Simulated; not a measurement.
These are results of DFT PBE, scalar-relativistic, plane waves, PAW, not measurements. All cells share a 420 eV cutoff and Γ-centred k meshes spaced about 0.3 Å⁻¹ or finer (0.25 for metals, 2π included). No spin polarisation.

All energies are static (0 K, no zero-point motion).

Compare these two cells of TaSi₂, each relaxed at this level.

A.

```cif
data_structure
_symmetry_space_group_name_H-M 'P6_222'
_symmetry_Int_Tables_number 180
_cell_length_a 4.8061
_cell_length_b 4.8061
_cell_length_c 6.5974
_cell_angle_alpha 90.000
_cell_angle_beta 90.000
_cell_angle_gamma 120.000
_cell_volume 131.97
loop_
_atom_site_label
_atom_site_type_symbol
_atom_site_symmetry_multiplicity
_atom_site_Wyckoff_symbol
_atom_site_fract_x
_atom_site_fract_y
_atom_site_fract_z
_atom_site_occupancy
Ta1 Ta 3 d 0.50000 0.00000 0.50000 1
Si1 Si 6 j 0.15891 0.31783 0.50000 1
```

B.

```cif
data_structure
_symmetry_space_group_name_H-M 'I4/mmm'
_symmetry_Int_Tables_number 139
_cell_length_a 3.2837
_cell_length_b 3.2837
_cell_length_c 8.2120
_cell_angle_alpha 90.000
_cell_angle_beta 90.000
_cell_angle_gamma 90.000
_cell_volume 88.54
loop_
_atom_site_label
_atom_site_type_symbol
_atom_site_symmetry_multiplicity
_atom_site_Wyckoff_symbol
_atom_site_fract_x
_atom_site_fract_y
_atom_site_fract_z
_atom_site_occupancy
Ta1 Ta 2 a 0.00000 0.00000 0.00000 1
Si1 Si 4 e 0.00000 0.00000 0.33176 1
```

**Question.** Which is lower in energy, and by how much?

**Answer.** A is lower, by 70 meV/atom. A has space group P6_222 (No. 180), 14.7 Å³/atom and no gap on its mesh; B has the MoSi2 (C11b) type, space group I4/mmm (No. 139), 14.8 Å³/atom and no gap. Counting Si atoms around Ta (those within 1.25 times the shortest such distance or 1.15 times the sum of covalent radii), A and B both have Ta 10. Both come from trial cells of a structure search. A has the structure into which a cell as deposited in COD relaxes.

Spin–orbit coupling, which can matter for Ta, is left out. With atoms moved at random, A and B came back.

Wall times, where recorded: PBE cell relaxation (4 runs, 3 to 9 atoms), 19 to 28 s each on one thread; PBE phonon run, 1.7 min on 3 threads. They ran on AMD EPYC 9R45 (Zen 5). Launch command of the longest: `dft run input.yaml --threads 3 --pin off --max-ram 7680MiB --backend cpu --events-out ev --progress --plain --runs-dir out`. The times give a sense of scale, and aren't a controlled comparison. The hosts were shared, and the program was a development build.
